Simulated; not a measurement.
Geometry optimisation: input, command and trajectory.

```yaml
crystal:
  lattice:
    - [1.5130276833, 0.8735469402, 5.8765009861]
    - [-1.5130276833, 0.8735469402, 5.8765009861]
    - [0.0, -1.7470938805, 5.876500986]
  atoms:
    - { symbol: K, position: [0.0, 0.0, 0.0] }
    - { symbol: Cr, position: [0.5, 0.5, 0.5], spin: 2.73 }
    - { symbol: O, position: [0.2233546187, 0.2233546187, 0.2233546187] }
    - { symbol: O, position: [0.7766453813, 0.7766453813, 0.7766453813] }
basis:
  ecutwfc: 500
kpoints:
  mp_grid: { grid: [12, 12, 12] }
hamiltonian:
  xc: r2scan
scf:
  occupations: { method: gaussian, width: 0.02 }
output:
  forces: true
  stress: true
  eigenvalues: true
  populations: true
magnetization:
  spin_polarized: true
relax:
  adjacent_minimum: "off"
  f_tol: 0.01
  max_steps: 30
  cell: { stress_tol: 0.1, fix: [volume] }
```

```bash
dft run input.yaml --threads 1 --pin off --max-ram 2560MiB --backend cpu --events-out ev --progress --plain --runs-dir out
```

All numbers below come from DFT r2SCAN, scalar-relativistic, plane waves, PAW.

The volume is held at 0.97 times that of the relaxed cell.

Of 4 frames 3 are shown, positions in Å and forces in eV/Å; the SCF threshold varies from step to step. Steps run on the plane waves of an earlier cell, with a Pulay correction in the pressure. The basis is chosen afresh for the last frame, the zero of the energies, and at times for earlier ones too; energy and pressure step there, also at an unchanged geometry.

```xyz
4
Lattice="1.5130 0.8735 5.8765 -1.5130 0.8735 5.8765 0.0000 -1.7471 5.8765" Properties=species:S:1:pos:R:3:forces:R:3 pbc="T T T" step=1 free_energy_over_end_meV_per_atom=0.60 pressure_GPa=4.80
K     0.0000    0.0000    0.0000    0.0000    0.0000    0.0000
Cr    0.0000    0.0000    8.8148    0.0000    0.0000    0.0000
O     0.0000    0.0000    3.9376    0.0000    0.0000    0.2145
O     0.0000    0.0000   13.6919    0.0000    0.0000   -0.2145
4
Lattice="1.5140 0.8741 5.8687 -1.5140 0.8741 5.8687 0.0000 -1.7483 5.8687" Properties=species:S:1:pos:R:3:forces:R:3 pbc="T T T" step=2 free_energy_over_end_meV_per_atom=0.01 pressure_GPa=4.32
K     0.0000    0.0000    0.0000    0.0000    0.0000    0.0000
Cr    0.0000    0.0000    8.8031    0.0000    0.0000    0.0000
O     0.0000    0.0000    3.9417    0.0000    0.0000    0.0321
O     0.0000    0.0000   13.6645    0.0000    0.0000   -0.0321
4
Lattice="1.5138 0.8740 5.8702 -1.5138 0.8740 5.8702 0.0000 -1.7480 5.8702" Properties=species:S:1:pos:R:3:forces:R:3 pbc="T T T" step=4 free_energy_over_end_meV_per_atom=0.00 pressure_GPa=4.24
K     0.0000    0.0000    0.0000    0.0000    0.0000    0.0000
Cr    0.0000    0.0000    8.8053    0.0000    0.0000    0.0000
O     0.0000    0.0000    3.9443    0.0000    0.0000   -0.0009
O     0.0000    0.0000   13.6663    0.0000    0.0000    0.0009
```

Time: 4.2 min on 1 thread of Arm Neoverse V1 (shared host), peak memory 0.76 GiB.

The state reached may not be the lowest one. The cell holds one magnetic atom, so it can only be ferromagnetic; an antiferromagnetic order may lie lower.